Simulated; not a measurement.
Crystal: LuSe.

```
Lu Se
1.0
     0.00000    2.78800    2.78800
     2.78800    0.00000    2.78800
     2.78800    2.78800    0.00000
Lu Se
1 1
Cartesian
  0.0000 0.0000 0.0000
  2.7880 2.7880 2.7880
```

- Program: an electronic-structure code
- Task: single point
- Functional: PBE
- Potentials or basis: all-electron LAPW, scalar-relativistic
- Cutoff: 251 eV (chosen from the basis error)
- Basis error allowed: 0.001 eV/atom
- k mesh: 8 × 8 × 8
- Occupations: fermi-dirac, width 0.05 eV
- Spin: no spin polarisation

On this cell: pressure 3.1 GPa; largest force zero by symmetry; band gap on the k mesh none (metal or under the smearing width).

The same run follows on a disturbed copy (atoms moved at random, drawn with an rms of 0.05 Å):

```xyz
2
Lattice="0.0000 2.7880 2.7880 2.7880 0.0000 2.7880 2.7880 2.7880 0.0000" Properties=species:S:1:pos:R:3 pbc="T T T"
Lu   -0.0370    0.0060    0.0435
Se    2.8126    2.7865    2.8055
```

Task: What changes?

Result: The energy (extrapolated to zero smearing) moves by +8.4 meV/atom; pressure 3.3 GPa; largest force 0.497 eV/Å; band gap on the k mesh none (metal or under the smearing width).

Forces in eV/Å, atoms in the order of the input:
```
Lu   0.456 -0.054 -0.190
Se  -0.456  0.054  0.190
```

Stress tensor (GPa, compression positive):
```
 3.65  0.01  0.05
 0.01  3.10 -0.01
 0.05 -0.01  3.19
```

Run times: of two timed runs behind this (PBE single point; inputs of 2 atoms), the shorter needed 6.2 s of wall time and the longer 81 s, on one thread of Intel Xeon 6975P-C (Granite Rapids). Launch command: `dft run input.yaml --threads 1 --pin off --max-ram 3072MiB --backend cpu --events-out ev --progress --plain --runs-dir out`. The hosts were shared, so the times are rough. The program was a development build.
